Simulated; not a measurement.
**CoCl2 (R-3m)**

Computed with an electronic-structure code (plane waves, PAW): PBE+U, U_eff = 5.0 eV (Dudarev form) on Co d, fully localised double counting, collinear spin, scalar-relativistic, 420 eV, PAW set soft_2, 6×6×6 mesh, Gaussian smearing of 0.05 eV.

```
CELL_PARAMETERS angstrom
1.77200 1.02306 5.81000
-1.77200 1.02306 5.81000
0.00000 -2.04613 5.81000
ATOMIC_POSITIONS crystal
Co 0.00000 0.00000 0.00000
Cl 0.25000 0.25000 0.25000
Cl 0.75000 0.75000 0.75000
```

The structure is that of a cell as deposited in COD, unrelaxed.

Cell and atoms stay fixed. Atoms count from 1 in the text and from 0 in parts of the program's output.

Two runs on this cell converged from different starts. The ends of their outputs, energies left out (λ are the eigenvalues of a shell's occupation matrix):

Run A:

```
Magnetization: 1.0000 μB (16.0000 up, 15.0000 down)
Absolute magnetization: 1.6348 μB (∫|ρ↑−ρ↓|, with the PAW one-centre terms)
Per-site moments (μB) at R_I (Å): [(0.89369, 1.03507), (0.04039, 1.03507), (0.04039, 1.03507)]
Fermi energy:    5.285520 eV
--- Forces (eV/Å), atoms counted from 1 ---
  atom   1  Co     0.00000000     0.00000000     0.00000000
  atom   2  Cl     0.00000000    -0.21914947     1.00779802
  atom   3  Cl     0.00000000     0.21914947    -1.00779802
--- Stress (GPa, compression-positive) ---
       -0.884316       0.000000       0.000000
        0.000000      -3.414041       1.618284
        0.000000       1.618270      -4.358571
  P = ⅓ Tr σ = -2.8856 GPa (-28.856 kbar)
--- Löwdin populations: 3 sites ---
  site symbol       q [e]    m [muB]
     0     Co     15.9555     0.8881
     1     Cl      7.4443     0.0556
     2     Cl      7.4443     0.0556
--- Occupation matrices: 1 shell (run DFT+U table (all-electron-ortho-atomic); ε = 1.78e-2) ---
  Co0 d_3D up     Tr n = 4.1392  λ = 0.149 0.997 0.998 0.998 0.998
  Co0 d_3D dn     Tr n = 3.2477  λ = 0.119 0.139 0.996 0.996 0.997
```

Run B:

```
Magnetization: 3.0000 μB (17.0000 up, 14.0000 down)
Absolute magnetization: 3.0167 μB (∫|ρ↑−ρ↓|, with the PAW one-centre terms)
Per-site moments (μB) at R_I (Å): [(2.70049, 1.03507), (0.09199, 1.03507), (0.09199, 1.03507)]
Fermi energy:    5.839668 eV
--- Forces (eV/Å), atoms counted from 1 ---
  atom   1  Co     0.00000000     0.00000000     0.00000000
  atom   2  Cl     0.00000000     0.00000000     0.74367643
  atom   3  Cl     0.00000000     0.00000000    -0.74367643
--- Stress (GPa, compression-positive) ---
        0.698661       0.000000       0.000000
        0.000000       0.698661       0.000000
        0.000000       0.000000      -2.278567
  P = ⅓ Tr σ = -0.2937 GPa (-2.937 kbar)
--- Löwdin populations: 3 sites ---
  site symbol       q [e]    m [muB]
     0     Co     15.8402     2.7361
     1     Cl      7.4955     0.1291
     2     Cl      7.4955     0.1291
--- Occupation matrices: 1 shell (run DFT+U table (all-electron-ortho-atomic); ε = 5.61e-4) ---
  Co0 d_3D up     Tr n = 4.9925  λ = 0.998 0.998 0.999 0.999 0.999
  Co0 d_3D dn     Tr n = 2.2643  λ = 0.024 0.125 0.125 0.996 0.996
```

**Question.** Which run lies higher in energy, by how much, and why?

**Answer.** Run A, by 303.4 meV/atom. Run A has 7 filled d spin orbitals, 1 more of one spin than of the other, a gap of 1.89 eV and a whole-number cell moment of 1 μB, as a collinear insulator must have; run B has 7 d electrons in filled orbitals, 3 of them unpaired, the high-spin filling, a gap of 3.13 eV and a whole-number cell moment of 3 μB, as a collinear insulator must have. Run A kept 4 symmetry operations, run B 12. On Co1, N↑ − N↓ is 0.89 in size in run A against 2.73 in run B: with fewer parallel spins, run A lacks part of the exchange energy behind Hund's first rule. With J = 0 the Hubbard energy is (U/2) Σ λ(1 − λ), a penalty on fractional natural occupations. The sums Σ λ(1 − λ) over the cell's shells are 0.26 for run B and 0.37 for run A, which at U/2 = 2.50 eV give 0.65 and 0.93 eV per cell. Of the difference of 0.91 eV per cell, the Hubbard term gives 0.28 eV and all other terms 0.63 eV. The other terms are taken on each state's own density, so they aren't the result of a run without U.

With one Co ion in the cell, Co moments can't oppose each other.

In the lower state the fixed cell carries forces up to 0.74 eV/Å; relaxing would change energies and could change the order of close states.

Run A started from: random orbitals: single harmonics, lower spin (4+3 electrons), moments Co1 1.00 μB, occupations held for 12 iterations. Run B started from atoms, default search, moments Co1 3.00 μB. At this level the cell was started in 11 ways. Run B holds the lowest state found for this cell, which doesn't make it the ground state. U wasn't fitted or computed for this material, so the results show what this U gives and needn't match the real solid. A gap on the mesh alone may shrink between mesh points.

Time and hardware: 11 timed runs behind this (inputs of 3 atoms) needed 12 s to 4.1 min of wall time each (median 2.4 min), on 2 threads of Arm Neoverse N1. Launch command: `dft run input.yaml --threads 2 --pin off --max-ram 3072MiB --backend cpu --events-out ev --progress --plain --runs-dir out`. The hosts were shared with other jobs. The program was a development build.
